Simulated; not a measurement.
Gradients around a point defect in CO2 with Se replacing O

Defect: Se replacing O, neutral cell, 48 atoms; a supercell of CO2 (space group P4_12_12) built from a computed structure from the Materials Project (it need not be an observed phase), with the ions relaxed around the defect (PBE).

```cif
data_structure
_symmetry_space_group_name_H-M 'P 1'
_symmetry_Int_Tables_number 1
_cell_length_a 10.1832
_cell_length_b 10.1832
_cell_length_c 10.1832
_cell_angle_alpha 120.290
_cell_angle_beta 120.290
_cell_angle_gamma 89.499
_cell_volume 743.39
loop_
_atom_site_label
_atom_site_type_symbol
_atom_site_fract_x
_atom_site_fract_y
_atom_site_fract_z
_atom_site_occupancy
C1 C 0.37151 0.90269 0.51415 1
C2 C 0.88885 0.37119 0.50405 1
C3 C 0.88295 0.88848 0.01542 1
C4 C 0.37038 0.36206 0.96219 1
C5 C 0.63286 0.11517 0.50403 1
C6 C 0.11145 0.64265 0.51414 1
C7 C 0.10009 0.09180 0.96215 1
C8 C 0.62696 0.63250 0.01545 1
C9 C 0.54813 0.47671 0.52482 1
C10 C 0.99443 0.99857 0.49298 1
C11 C 0.99674 0.50408 0.00082 1
C12 C 0.49893 0.00574 0.00468 1
C13 C 0.25135 0.25917 0.49054 1
C14 C 0.73135 0.73915 0.49052 1
C15 C 0.75985 0.25694 0.00743 1
C16 C 0.25052 0.74758 0.00745 1
Se17 Se 0.39385 0.54359 0.43734 1
O18 O 0.91155 0.07848 0.49002 1
O19 O 0.91240 0.58251 0.99488 1
O20 O 0.42132 0.09100 0.01234 1
O21 O 0.81053 0.65585 0.49731 1
O22 O 0.34145 0.18678 0.49731 1
O23 O 0.34180 0.67656 0.01519 1
O24 O 0.83858 0.17338 0.01520 1
O25 O 0.53576 0.54682 0.85329 1
O26 O 0.02628 0.02768 0.80104 1
O27 O 0.03424 0.56166 0.35114 1
O28 O 0.54849 0.04719 0.34212 1
O29 O 0.46714 0.44934 0.12300 1
O30 O 0.95955 0.95957 0.17763 1
O31 O 0.98293 0.44929 0.66591 1
O32 O 0.45357 0.98697 0.67703 1
O33 O 0.16131 0.33152 0.48406 1
O34 O 0.65250 0.82270 0.48403 1
O35 O 0.68143 0.34072 0.99975 1
O36 O 0.15911 0.81838 0.99981 1
O37 O 0.65210 0.42762 0.57974 1
O38 O 0.07726 0.91844 0.49566 1
O39 O 0.08190 0.42618 0.00812 1
O40 O 0.57602 0.92004 0.99605 1
O41 O 0.80650 0.81753 0.85327 1
O42 O 0.27336 0.27479 0.80108 1
O43 O 0.28951 0.81690 0.35114 1
O44 O 0.79492 0.29366 0.34214 1
O45 O 0.17358 0.15588 0.12296 1
O46 O 0.71807 0.71808 0.17765 1
O47 O 0.71661 0.18294 0.66588 1
O48 O 0.19003 0.72345 0.67703 1
```

Atoms are numbered from 1 in the order listed; like atoms form one site, named after its first atom.

The defect sits at fractional position (0.3938, 0.5436, 0.4373).

All values are calculated (DFT, PBE, plane waves and PAW, scalar-relativistic, 420 eV cutoff, Γ-centred 2×2×3 k-points, Fermi–Dirac smearing 0.01 eV), not measured.

Conventions: |V_zz| ≥ |V_yy| ≥ |V_xx|, η = (V_xx − V_yy)/V_zz, C_Q = eQV_zz/h.

Moments used: Q(17O) = -25.58 mb. A dash for C_Q marks nuclei without such a moment.

The last gradient column comes from a run on the pure host: its own cell of 12 atoms at the same lattice, PBE, 5×5×4 k-points, ions relaxed with PBE. Small differences can come from the two k-meshes.

(1) What gradients do the nuclei at and around the defect feel?

Answers

(1) The run is not spin-polarised.

| site | atoms alike | distance (Å) | V_zz (10²¹ V/m²) | η | C_Q (MHz) | V_zz (η) in the pure host |
| --- | --- | --- | --- | --- | --- | --- |
| Se | 1 | 0.00 | 47.0 | 0.04 | – | O 7.22 (0.08) |
| C9 | 1 | 1.71 | -3.37 | 0.01 | – | -2.88 (0.04) |
| O37 | 1 | 2.87 | 2.68 | 0.01 | -1.66 | 7.22 (0.08) |
| O29 | 1 | 3.32 | 7.00 | 0.08 | -4.33 | 7.22 (0.08) |
| O45 | 1 | 3.32 | 7.00 | 0.08 | -4.33 | 7.22 (0.08) |
| O43 | 1 | 3.33 | 7.24 | 0.10 | -4.48 | 7.22 (0.08) |
| O27 | 1 | 3.34 | 7.24 | 0.10 | -4.48 | 7.22 (0.08) |
| C1 | 1 | 3.36 | -2.89 | 0.04 | – | -2.88 (0.04) |
| C6 | 1 | 3.36 | -2.89 | 0.04 | – | -2.88 (0.04) |
| C10 | 1 | 6.14 | -2.90 | 0.04 | – | -2.88 (0.04) |
| O18 | 1 | 6.79 | 7.19 | 0.09 | -4.45 | 7.22 (0.08) |

The nearest sites are listed, then the nearest (where missing) and the farthest of each element: 11 of 47 sites, with |V_zz| up to 7.36 on the others.

Against the pure host, among the host's own atoms, the gradient tensor moves most on O37 at 2.87 Å, by 5.03 along its most changed direction (V_zz from 7.22 to 2.68); on O18, the farthest listed (6.79 Å), it moves by 0.23.

The impurity has 1 C at 1.71 Å. It stands 0.5 Å off the host's site.

The defect repeats with the cell of 48 atoms, so it feels its images. C10 and O18 lie about as near to a second image as to the first, so V_zz and η there (zeros too) aren't those beside a lone defect.

Of two timed runs behind this (inputs of 12 to 48 atoms), the shorter took 49 s of wall time and the longer 18 min, on one thread of Arm Neoverse V2 or Intel Xeon Platinum 8375C (Ice Lake). Launch command: `dft run input.yaml --threads 1 --pin off --max-ram 3072MiB --backend cpu --events-out ev --progress --plain --runs-dir out`. The machines were shared, so the times are rough. The program was a development build.
